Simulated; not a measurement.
N in its lowest state found on the top face of a (110) slab of AlCo (Pm-3m (No. 221)), 4 planes, outer planes AlCo (top) and AlCo (bottom); 1 a cell of 11.27 Å², its atoms last:

```yaml
crystal:
  lattice:
    - [2.82259, 0.00000, 0.00000]
    - [0.00000, 3.99174, 0.00000]
    - [0.00000, 0.00000, 24.98761]
  atoms:
    - { symbol: Al, position: [0.00000, 0.50000, 0.34017] }
    - { symbol: Co, position: [0.50000, 0.00000, 0.34017] }
    - { symbol: Al, position: [0.00000, 0.00000, 0.42004] }
    - { symbol: Co, position: [0.50000, 0.50000, 0.42004] }
    - { symbol: Al, position: [0.00000, 0.49885, 0.49793] }
    - { symbol: Co, position: [0.50000, 0.99455, 0.50110] }
    - { symbol: Al, position: [0.00000, 0.93250, 0.59284] }
    - { symbol: Co, position: [0.50000, 0.45497, 0.57402] }
    - { symbol: N, position: [0.50000, 0.16374, 0.62399] }
```

Theory: DFT PBEsol, scalar-relativistic, plane waves, PAW. Settings: cutoff 420 eV, Γ-centred mesh 10×7×1 on the computed 9-atom cell, Gaussian smearing of 0.10 eV; no spin polarisation. A dipole correction removes the field between periodic images along c.

The clean top face has a work function of 4.96 eV. Adsorption changes the slab's dipole along +c by Δp = -0.0606 e·Å a cell (-0.29 D an adsorbate).

(1) What change of work function does the Helmholtz equation give?

(2) How does that compare with the calculation?

(3) What does the sign say about the electrons?

Spin polarisation was left out, and a magnetic state may lie lower.

Answers

(1) A sheet of dipoles makes a step in an electron's potential energy of −e·Δp/(ε0·A), and e/ε0 = 180.95 eV·Å for Δp in e·Å: −180.95 × (-0.0606)/11.27 = +0.97 eV. This is the change of φ(top) − φ(bottom). If the bottom face is unmoved, φ(top) becomes 5.93 eV.

(2) φ(top) changes by +1.01 eV and φ(bottom) by +0.04 eV, so their difference changes by +0.97 eV. The bottom face hardly moves.

(3) The change of dipole points into the surface (negative end outward), so the work function rises. Electrons gather on the vacuum side. Δp also holds the adsorbate's own dipole and the moves of the surface atoms, so it isn't a charge transfer alone.

Cost: 4 runs of about 53 core-minutes in all, on Intel Xeon Processor @ 2.50GHz (Skylake/Cascade Lake) (shared hosts).